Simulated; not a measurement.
# Zn (P6_3/mmc): notebook

Runs on Zn. Level: PBEsol. Tasks: relaxation of cell and atoms.

All numbers are computed with an electronic-structure code; they aren't measurements. Logs are shortened: lines on timing, memory, paths and dates and some standing lists are left out, and cuts for length are marked.

## (1) The structure

Symmetry: P6_3/mmc, No. 194, hexagonal system. The conventional cell has a = 2.670 Å, b = 2.670 Å, c = 4.966 Å, α = 90.00°, β = 90.00°, γ = 120.00°. Zn (site symmetry -6m2) is surrounded by 12 Zn at 2.67 to 2.92 Å.

## (2) Relaxation of cell and atoms, PBEsol, target pressure 10 GPa, at which the enthalpy is minimised

Contents of input.yaml:

```yaml
crystal:
  lattice:
    - [2.67, 0.0, 0.0]
    - [-1.335, 2.3122878281, 0.0]
    - [0.0, 0.0, 4.966]
  atoms:
    - { symbol: Zn, position: [0.6666666667, 0.3333333333, 0.75] }
    - { symbol: Zn, position: [0.3333333333, 0.6666666667, 0.25] }
hamiltonian:
  xc: pbesol
  pseudopotentials: { kind: paw }
kpoints:
  mp_grid: { grid: [11, 11, 6] }
scf:
  occupations: { method: fermi_dirac, width: 0.05 }
output:
  forces: true
  stress: true
  eigenvalues: true
relax:
  f_tol: 0.01
  max_steps: 40
  cell: { stress_tol: 0.05, p_target: 10.0 }
```

Potentials or basis: built-in PAW.

Run with:

```
$ dft run input.yaml --threads 2 --pin off --max-ram 5632MiB --backend cpu --events-out ev --progress --plain --runs-dir out
```

Standard output:

```text
Warning: RAYON_NUM_THREADS=2 ignored (pool sized by the plan → 2); use --threads N
Engine: dft, aarch64-unknown-linux-gnu
Pseudopotentials: kind: paw
Pseudopotential: Zn, paw, valence charge 12, recommended cutoff 420 eV (normal), Zn.paw
Functional definition: PBEsol
  exchange = pbesol_x
  correlation = pbesol_c
Crystal: 2 atoms, lattice volume = 30.659 Å³
Basis set: ecut = 420 eV, 623 PW (Γ), exchange–correlation on 36×36×72 points (8 copies of the dense FFT grid, shifted against one another)
Bands: 16, of which v1, the nominal top of the filled ones, is band 12 counted from 1 (11 counted from 0)
Symmetry: 24 space group operations
Space group: P63/mmc (ITA 194), of the structure as read, at distance tolerance 3.1e-5 Å
k-points: 64 of 726
Non-local potential: Zn, projectors of the file, l = 0: 2, l = 1: 2, l = 2: 3, l = 3: 1
PAW form: soft (Blöchl's): semilocal exchange-correlation on the pseudo side does not see the compensation charge
PAW frozen core: Zn, regenerated for the run's functional, and the local potential with it (the file was generated under x = pbe(κ = 0.804, μ = 0.2195149727645171), c = pbe(β = 0.06672455060314922))
PAW one-centre angular grid: Zn, 590 points (default); XC on 64 Gauss nodes
Initial density: superposition of atomic densities (neutral atoms: chi_scale 0, normalization atom), corrected by the library's trained network
Initial wavefunctions: pseudopotential atomic-orbital guess
Functional: x = pbesol(κ = 0.804, μ = 0.12345679012345678), c = pbesol(β = 0.046)
SCF iter   1: F=—  HF=-6561.755543 eV  |F-HF|=—  |Δ(HF+E_count)|=         —  Δρ=4.64e-3  dr2=3.51e-3  ethr=1.77e-3  ⟨swp⟩=5.1  Hψ=5117  notcnv=0
preconditioner: auto → none  [metal: Δε(μ)=0.048 eV  Ē_g=12.952 eV  σ=0.050 eV  W_gap=0.22  n_scr=4 (ndim 8)  ℏωp=32.9 eV  f_vac=0.000  D(μ)=0.60/eV (n_scr^D=2)  sad-step TF]
SCF iter   2: F=—  HF=-6561.754660 eV  |F-HF|=—  |Δ(HF+E_count)|=   8.83e-4  Δρ=5.35e-4  dr2=4.75e-5  ethr=1.46e-5  ⟨swp⟩=2.0  Hψ=2541  notcnv=0  defer=1
SCF iter   3: F=—  HF=-6561.754460 eV  |F-HF|=—  |Δ(HF+E_count)|=   2.00e-4  Δρ=5.19e-4  dr2=5.14e-5  ethr=1.98e-7  ⟨swp⟩=2.2  Hψ=1842  notcnv=0  defer=1
SCF iter   4: F=—  HF=-6561.754443 eV  |F-HF|=—  |Δ(HF+E_count)|=   1.67e-5  Δρ=6.72e-5  dr2=4.50e-7  ethr=1.98e-7  ⟨swp⟩=2.9  Hψ=1896  notcnv=0  defer=1
iter 5 did not close the SCF: its close was put off for the readings that it lacked (scf_convergence_deferred on its scf_iter line)
SCF iter   5: F=-6561.754444 eV  HF=-6561.754444 eV  |F-HF|=2.63e-8  |Δ(HF+E_count)|=   7.89e-7  Δρ=1.66e-5  dr2=3.99e-8  ethr=1.88e-9  ⟨swp⟩=2.2  Hψ=1844  notcnv=0  defer=1
SCF iter   6: F=-6561.754444 eV  HF=-6561.754444 eV  |F-HF|=9.60e-9  |Δ(HF+E_count)|=   6.65e-9  Δρ=8.03e-6  dr2=1.03e-8  ethr=1.66e-10  ⟨swp⟩=2.5  Hψ=4016  notcnv=0
SCF 1 converged in 6 iterations: F = -6561.754444 eV  dr2 = 1.03e-8
relax step   1: F+E_penalty+E_count = -6561.75444371 eV  Δ(F+E_penalty+E_count) = +0.000e0 eV  max|allowed force component| = 7.401e-17 eV/Å  Δτ_max = 0.0000 Å  P = -5.636 GPa  Ω = 30.659 Å³  (6 SCF iters, dr2 threshold 1.00e-7 eV, accepted)
Crystal: 2 atoms, lattice volume = 27.452 Å³
Basis set: ecut = 420 eV, 549 PW (Γ), exchange–correlation on 36×36×72 points (8 copies of the dense FFT grid, shifted against one another)
Initial density: handed on by an earlier stage of this run
Initial wavefunctions: those handed on with the density
iter 1 solved again at ethr=1.23e-4 eV; its pass at ethr=3.10e-3 eV (dr2=2.95e-2 eV) is discarded
SCF iter   1: F=—  HF=-6561.807490 eV  |F-HF|=—  |Δ(HF+E_count)|=         —  Δρ=1.29e-2  dr2=3.00e-2  ethr=1.23e-4  ⟨swp⟩=1.3  Hψ=7868  notcnv=0
preconditioner: auto → none  [metal: Δε(μ)=0.158 eV  Ē_g=13.609 eV  σ=0.050 eV  W_gap=0.47  n_scr=4 (ndim 8)  ℏωp=34.7 eV  f_vac=0.000  D(μ)=0.37/eV (n_scr^D=2)]
SCF iter   2: F=—  HF=-6561.800887 eV  |F-HF|=—  |Δ(HF+E_count)|=   6.60e-3  Δρ=5.22e-3  dr2=3.13e-3  ethr=1.23e-4  ⟨swp⟩=2.2  Hψ=2054  notcnv=0
SCF iter   3: F=—  HF=-6561.797639 eV  |F-HF|=—  |Δ(HF+E_count)|=   3.25e-3  Δρ=1.54e-3  dr2=5.54e-4  ethr=1.31e-5  ⟨swp⟩=2.0  Hψ=2516  notcnv=0  defer=1
[... 65 lines left out ...]
SCF iter   5: F=—  HF=-6561.758694 eV  |F-HF|=—  |Δ(HF+E_count)|=   1.04e-8  Δρ=4.78e-7  dr2=4.44e-11  ethr=3.99e-11  ⟨swp⟩=2.5  Hψ=1738  notcnv=0
SCF iter   6: F=-6561.758694 eV  HF=-6561.758694 eV  |F-HF|=2.73e-12  |Δ(HF+E_count)|=  1.27e-10  Δρ=2.14e-8  dr2=2.61e-14  ethr=1.00e-12  ⟨swp⟩=6.4  Hψ=5246  notcnv=0
SCF 8 converged in 6 iterations: F = -6561.758694 eV  dr2 = 2.61e-14
relax step   8: F+E_penalty+E_count = -6561.75869389 eV  Δ(F+E_penalty+E_count) = +2.096e-3 eV  max|allowed force component| = 5.644e-16 eV/Å  Δτ_max = 0.0000 Å  P = +9.947 GPa  Ω = 25.613 Å³  stress off target by 5.73e-2 GPa  SCF on the basis re-selected at this cell (its energy is not comparable with the rows above)  (6 SCF iters)
basis re-selected at this cell: Δ(F+E_penalty+E_count) = +2.096e-3 eV, ΔP = -0.043 GPa vs the last step (what re-selecting the basis moved, of the pressure what is left beyond the Pulay correction that the steps carried, after the strain that the cell walked since its last selection, with what the two solves' SCF thresholds leave and, on support functions, any second-order correction that the steps lacked; it is no measure of the basis error at this ecutwfc). The dense FFT grid was sized anew with the basis: this SCF ran on 18×18×30 points, the steps before it on 18×18×36, so part of this shift can come from that change (see relax.cell in the input reference). This SCF's stress stands 5.73e-2 GPa from its target on what of the cell is left free (relax.cell.stress_tol is 5.00e-2 GPa) and its largest allowed force component is 5.64e-16 eV/Å (relax.f_tol is 1.00e-2 eV/Å): not within both, so this SCF does not close the relaxation
Crystal: 2 atoms, lattice volume = 25.602 Å³
iter 1 solved again at ethr=2.19e-9 eV; its pass at ethr=3.10e-3 eV (dr2=5.26e-7 eV) is discarded
SCF iter   1: F=—  HF=-6561.758001 eV  |F-HF|=—  |Δ(HF+E_count)|=         —  Δρ=6.39e-5  dr2=6.86e-7  ethr=2.19e-9  ⟨swp⟩=2.2  Hψ=6278  notcnv=0
preconditioner: auto → none  [metal: Δε(μ)=0.056 eV  Ē_g=14.176 eV  σ=0.050 eV  W_gap=0.27  n_scr=2 (ndim 8)  ℏωp=36.0 eV  f_vac=0.000  D(μ)=0.38/eV (n_scr^D=2)]
SCF iter   2: F=—  HF=-6561.758008 eV  |F-HF|=—  |Δ(HF+E_count)|=   6.99e-6  Δρ=2.47e-5  dr2=6.30e-8  ethr=2.19e-9  ⟨swp⟩=2.0  Hψ=1788  notcnv=0
SCF iter   3: F=—  HF=-6561.758008 eV  |F-HF|=—  |Δ(HF+E_count)|=   6.96e-8  Δρ=7.71e-6  dr2=1.29e-8  ethr=3.42e-11  ⟨swp⟩=6.0  Hψ=5311  notcnv=0
SCF iter   4: F=-6561.758008 eV  HF=-6561.758008 eV  |F-HF|=8.55e-11  |Δ(HF+E_count)|=   6.18e-9  Δρ=8.95e-7  dr2=1.16e-10  ethr=3.42e-11  ⟨swp⟩=4.6  Hψ=3770  notcnv=0
SCF 9 converged in 4 iterations: F = -6561.758008 eV  dr2 = 1.16e-10
relax step   9: F+E_penalty+E_count = -6561.75800820 eV  Δ(F+E_penalty+E_count) = +6.857e-4 eV  max|allowed force component| = 2.128e-16 eV/Å  Δτ_max = 0.0000 Å  P = +10.008 GPa  Ω = 25.602 Å³  energy of the carried Pulay correction = +7.728e-6 eV  (4 SCF iters, dr2 threshold 8.20e-9 eV, accepted)
iter 1 solved again at ethr=4.40e-10 eV; its pass at ethr=3.10e-3 eV (dr2=1.05e-7 eV) is discarded
SCF iter   1: F=—  HF=-6561.757998 eV  |F-HF|=—  |Δ(HF+E_count)|=         —  Δρ=1.03e-6  dr2=1.16e-10  ethr=4.40e-10  ⟨swp⟩=4.7  Hψ=9315  notcnv=0
preconditioner: auto → none  [metal: Δε(μ)=0.056 eV  Ē_g=14.177 eV  σ=0.050 eV  W_gap=0.27  n_scr=2 (ndim 8)  ℏωp=36.0 eV  f_vac=0.000  D(μ)=0.38/eV (n_scr^D=2)]
SCF iter   2: F=—  HF=-6561.758005 eV  |F-HF|=—  |Δ(HF+E_count)|=   7.15e-6  Δρ=6.18e-7  dr2=7.10e-11  ethr=1.00e-12  ⟨swp⟩=2.4  Hψ=1995  notcnv=0
SCF iter   3: F=—  HF=-6561.758005 eV  |F-HF|=—  |Δ(HF+E_count)|=  9.09e-13  Δρ=4.60e-7  dr2=1.83e-11  ethr=1.00e-12  ⟨swp⟩=5.3  Hψ=6087  notcnv=0
SCF iter   4: F=-6561.758005 eV  HF=-6561.758005 eV  |F-HF|=5.46e-12  |Δ(HF+E_count)|=  5.46e-12  Δρ=1.12e-7  dr2=9.32e-13  ethr=1.00e-12  ⟨swp⟩=5.7  Hψ=4756  notcnv=0
SCF 10 converged in 4 iterations: F = -6561.758005 eV  dr2 = 9.32e-13
relax step  10: F+E_penalty+E_count = -6561.75800509 eV  Δ(F+E_penalty+E_count) = +3.112e-6 eV  max|allowed force component| = 2.313e-16 eV/Å  Δτ_max = 0.0000 Å  P = +10.008 GPa  Ω = 25.602 Å³  stress off target by 8.81e-3 GPa  SCF on the basis re-selected at this cell (its energy is not comparable with the rows above)  (4 SCF iters)
basis re-selected at this cell: Δ(F+E_penalty+E_count) = +3.112e-6 eV, ΔP = -0.000 GPa vs the last step (what re-selecting the basis moved, of the pressure what is left beyond the Pulay correction that the steps carried, after the strain that the cell walked since its last selection, with what the two solves' SCF thresholds leave and, on support functions, any second-order correction that the steps lacked; it is no measure of the basis error at this ecutwfc). This SCF's stress stands 8.81e-3 GPa from its target on what of the cell is left free (relax.cell.stress_tol is 5.00e-2 GPa) and its largest allowed force component is 2.31e-16 eV/Å (relax.f_tol is 1.00e-2 eV/Å): within both
SCF converged after 4 iterations
Free energy (F): -6561.758005 eV
Harris-Foulkes:  -6561.758005 eV  (|F-HF|=5.46e-12)
Internal energy: -6561.755200 eV  (E = F + TS)
E sigma→0 (E₀):  -6561.756603 eV
Entropy (-TS):   -0.002805 eV (-1.402 meV/atom)
Fermi energy:    13.996257 eV
--- Per-component energies (eV) ---
  E_band       = 150.170688
  E_kinetic    = 265.927348
  E_local      = -2835.081328  (includes V_loc(G=0)·N_el)
  E_nonlocal   = 1221.548074
  E_hartree    = 1192.586801
  E_xc         = -275.297247
  E_vxc        = -110.094168  (∫ρ·V_xc dr)
  E_paw        = -3573.001920  (= ΣΔE_a)
  E_vpaw       = -777.302024  (= ΣTr[D̂ρ^β])
  E_aug_tail   = -0.000756  (compensation charges beyond the density's cutoff)
  E_ewald      = -2560.030881
  E_core_change = 1.594710  (= ΣΔE_core)
  E_smearing   = -0.002805  (= −TS)
  E_closure    = -0.000000  (closes the sum)
  Σ components = -6561.758005   (vs F -6561.758005, Δ=0.00e0)
--- Forces (eV/Å), atoms counted from 1 ---
  atom   1  Zn     0.00000000    -0.00000000     0.00000000
  atom   2  Zn     0.00000000     0.00000000    -0.00000000
  max |Σ_I F_I| component: 7.40e-17 eV/Å
--- Stress (GPa, compression-positive) ---
       10.008812       0.000000      -0.000000
        0.000000      10.008812       0.000000
       -0.000000       0.000000      10.006556
  P = ⅓ Tr σ = 10.0081 GPa (100.081 kbar)
--- Band table (eV; the first three rows and the last of 64) ---
  k-point 0: bands = ["1.8142", "4.4573", "5.5119", "5.5993", "5.5993", "5.7164", "5.7164", "5.9208", "5.9208", "6.3940", "6.3940", "9.8380", "12.3799", "30.7986", "30.7986", "32.1097"]
  k-point 1: bands = ["2.0447", "4.4472", "5.4910", "5.5757", "5.5757", "5.6899", "5.6899", "5.9842", "5.9842", "6.3813", "6.3813", "8.2773", "14.4094", "29.9059", "31.0327", "31.0327"]
  k-point 2: bands = ["2.7100", "4.3102", "5.4615", "5.5546", "5.5546", "5.6298", "5.6298", "6.1141", "6.1141", "6.3341", "6.3341", "6.4722", "17.7140", "25.5779", "31.7006", "31.7006"]
  k-point 63: bands = ["5.0310", "5.0310", "5.3060", "5.3060", "5.6110", "5.6110", "5.9603", "5.9603", "6.4234", "6.4234", "13.3842", "13.3842", "14.9608", "14.9608", "17.1067", "17.1067"]
--- Relaxed structure (8 steps of the walk, 8 accepted, 2 SCFs on fresh bases) ---
  F+E_penalty+E_count = -6561.75800509 eV   max|allowed force component| = 2.313e-16 eV/Å   (the final SCF, on the basis selected at the relaxed cell)
  cell:  # Å, volume = 25.6022 Å³
    - [2.6136911415643582, -7.701460125444779e-34, 5.038466357624316e-33]
    - [-1.3068455707821791, 2.263522926241084, -1.760374072409391e-33]
    - [8.148843488678208e-33, 1.629768697735642e-33, 4.327509737961256]
  atoms:
    - { symbol: Zn, position: [0.6666666666666666, 0.3333333333333333, 0.75] }
    - { symbol: Zn, position: [0.3333333333333333, 0.6666666666666666, 0.25] }
```

It took 11 s on 2 threads of Arm Neoverse V2, shared host; peak memory 0.32 GiB.

What came out:

```
Free energy                                            : -6561.7580 eV
Relaxed volume                                         : 12.80 Å³/atom
Relaxed cell                                           : a = 2.614 Å, b = 2.614 Å, c = 4.328 Å, α = 90.00°, β = 90.00°, γ = 120.00°
Space group after relaxing (to 0.05 Å)                 : P6_3/mmc (No. 194)
Energy change on relaxing (the enthalpy is what falls) : -1.8 meV/atom
Ionic steps                                            : 10
Pressure after relaxing                                : 10.0 GPa
Band gap on the k mesh                                 : none (metal or under the smearing width)
```

Step by step:
```csv
step,energy change (eV),largest force (eV/Å),volume (Å³)
1,0.0000,0.0000,30.66
2,-0.0430,0.0000,27.45
3,0.0237,0.0000,25.46
4,0.0260,0.0000,25.21
5,-0.0031,0.0000,25.56
6,-0.0071,0.0000,25.63
7,-0.0063,0.0000,25.61
8,-0.0042,0.0000,25.61
9,-0.0036,0.0000,25.60
10,-0.0036,0.0000,25.60
```

Final structure:
```yaml
crystal:
  lattice:
    - [2.61369, 0.00000, 0.00000]
    - [-1.30685, 2.26352, 0.00000]
    - [0.00000, 0.00000, 4.32751]
  atoms:
    - { symbol: Zn, position: [0.66667, 0.33333, 0.75000] }
    - { symbol: Zn, position: [0.33333, 0.66667, 0.25000] }
```

Levels at points of the mesh, in eV from the Fermi level:
| k point | band 8 | band 9 | band 10 | band 11 | band 12 | band 13 | band 14 | band 15 | band 16 |
| --- | --- | --- | --- | --- | --- | --- | --- | --- | --- |
| (0.00, 0.00, 0.00) | -8.08 | -8.08 | -7.60 | -7.60 | -4.16 | -1.62 | 16.80 | 16.80 | 18.11 |
| (0.00, 0.00, -0.50) | -8.40 | -7.75 | -7.75 | -7.75 | -7.75 | 7.48 | 7.48 | 18.60 | 18.60 |

Caveat: the volume moved by over 15 %; the plane-wave basis is chosen anew once the cell has moved, so the energies of steps on either side of that aren't comparable; the PAW data sets come from PBE, with cores solved anew for the run's functional, which leaves a small shift of forces and pressure.

(Part 1 of 2 ends here.)
